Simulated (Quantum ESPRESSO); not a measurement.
The system is TaCuN2.

```
Ta Cu N
1.0
     1.56800    0.90529    5.81267
    -1.56800    0.90529    5.81267
     0.00000   -1.81057    5.81267
Ta Cu N
1 1 2
Cartesian
  0.0000 0.0000 8.7190
  0.0000 0.0000 0.0000
  0.0000 0.0000 15.3629
  0.0000 0.0000 2.0751
```

Base run:

```yaml
Program: Quantum ESPRESSO 7.5
Functional: PBE
Potentials_or_basis: SSSP 1.3 efficiency PBE
Cutoff: 816 eV
Density_cutoff: 6531 eV
k_mesh: 10 × 10 × 10
Occupations: fermi-dirac, width 0.05 eV
Spin: no spin polarisation
```

Its results: band gap on the k mesh 1.02 eV, indirect (least direct gap 1.44 eV); pressure 24.3 GPa; largest force 6.596 eV/Å.

**Question.** The run is repeated on the same cell with these changes: functional from PBE to LDA; potentials or basis from SSSP 1.3 efficiency PBE to GBRV 1.5 LDA; cutoff from 816 eV to 762 eV; density cutoff from 6531 eV to 6095 eV; valence electrons from 34 to 42. What comes out?

**Answer.** Band gap on the k mesh 0.94 eV, indirect (least direct gap 1.37 eV); pressure 13.0 GPa; largest force 6.358 eV/Å.

Caveats: spin-orbit coupling is left out, which moves the levels of the heavy elements; forces of over 1 eV/Å show positions far from the minimum, so gaps and moduli don't describe the material at rest; so large a pressure means that the cell lies far from this level's equilibrium, or that cutoff or potentials fall short (some runs); the mesh misses the band edges, which the band path finds closer together (some runs).

Wall times with 4 atoms in the input: PBE single point, 2 min; LDA band structure, 3.2 min. They ran on 2 MPI ranks of Intel Xeon 6975P-C (Granite Rapids). This isn't a like-for-like benchmark. The hosts were shared with other jobs, which can slow a run.
